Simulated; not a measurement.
The elements of this relaxed trial crystal are hidden behind letters.

```
lattice vectors (Å)
   2.7613    0.0000    0.0000
   0.0000    2.7613    0.0000
   0.0000    0.0000    6.9316
fractional positions
X 0.0000 0.0000 0.1778
X 0.0000 0.0000 0.8222
Z 0.5000 0.5000 0.5000
Q 0.5000 0.5000 0.0000
```

All numbers below come from DFT PBE, scalar-relativistic, plane waves, PAW. Cutoff 420 eV, Γ-centred 16×16×8 mesh (4-atom cell), Gaussian smearing of 0.10 eV, collinear spin.

- Space group: P4/mmm (No. 123)
- Conventional cell: a = 2.761 Å, c = 6.932 Å
- Volume per atom: 13.21 Å³
- Density: 4.23 g/cm³
- Energy over the elements: −0.13 eV/atom
- Gap on the 16×16×8 mesh of the 4-atom cell: 0 eV (a metal)
- Net moment per atom: 0.32 μB

Energies are uncorrected and count from the elements' standard states at the same level.

Question: X is a d-block element of period 4, Z is a p-block element of period 3 and Q is a p-block element of period 2. Which elements are they?

Answer: X = Ti, Z = Al, Q = C, so the formula is Ti2AlC. Density times volume gives a mean mass of 4.23 × 13.21/1.6605 = 33.7 u per atom, and this set has 33.7 u. Ti has 4 C at 2.31 Å, 1 Ti at 2.47 Å, 4 Ti at 2.76 Å and 4 Al at 2.97 Å; around Al lie 4 Al at 2.76 Å and 8 Ti at 2.97 Å; C is surrounded by 8 Ti at 2.31 Å and 4 C at 2.76 Å. Other sets within the hints have nearly the same mass, so mass alone doesn't settle it; this one was computed.

Another magnetic order may lie lower. Symmetry constrained the relaxation, so the result can be a saddle point. Another cell of Ti2AlC relaxed alike but without spin, in P6_3/mmc (a Materials Project cell), lies 0.59 eV/atom lower, so this cell isn't the stable form at this level.

Wall times, where recorded: PBE single point (2 runs, 4 atoms), 11 to 26 s each; PBE cell relaxation (3 runs, 4 to 8 atoms), 3.7 to 8.6 min each. They ran on one thread of Intel Xeon at 2.5 GHz (Skylake/Cascade Lake). Launch command: `dft run input.yaml --threads 1 --pin off --max-ram 2560MiB --backend cpu --events-out ev --progress --plain --runs-dir out`. The times give a sense of scale, and aren't a controlled comparison. The hosts were shared, so the times are rough. The program was a development build.
